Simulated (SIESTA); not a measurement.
TePd, 4 atoms in the cell. It takes space group P6_3/mmc (No. 194, hexagonal). The conventional cell has a = 4.152 Å, b = 4.152 Å, c = 5.672 Å, α = 90.00°, β = 90.00°, γ = 120.00°. Around Te (site symmetry -6m2) lie 6 Pd at 2.79 Å. Around Pd (site symmetry -3m) lie 6 Te at 2.79 Å and 2 Pd at 2.84 Å. 

* Program: SIESTA 5.4.2
* Task: band structure
* Functional: LDA
* Potentials or basis: PseudoDojo 0.4 standard (LDA files)
* Basis: DZP (energy shift 0.003 Ry; two zetas on semicore shells)
* Grid cutoff: 800 Ry
* Energy shift: 0.003 Ry
* k mesh: 7 × 7 × 5
* Occupations: fermi-dirac, width 0.05 eV
* Spin: no spin polarisation

Potentials or basis: PseudoDojo 0.4 standard (LDA files), DZP (energy shift 0.003 Ry; two zetas on semicore shells).

The run is started by

```bash
$ siesta < TePd.fdf > TePd.out 2>&1
```

Hardware: 1 thread of Intel(R) Xeon(R) Processor @ 2.50GHz (Skylake/Cascade Lake) (shared host).

Question: Estimate the wall time of this run.

Answer: It took 4.1 min on 1 thread of Intel(R) Xeon(R) Processor @ 2.50GHz (Skylake/Cascade Lake) (shared host), peak memory 0.49 GiB. Counts: scf iterations 10, k points 123, bands 92.
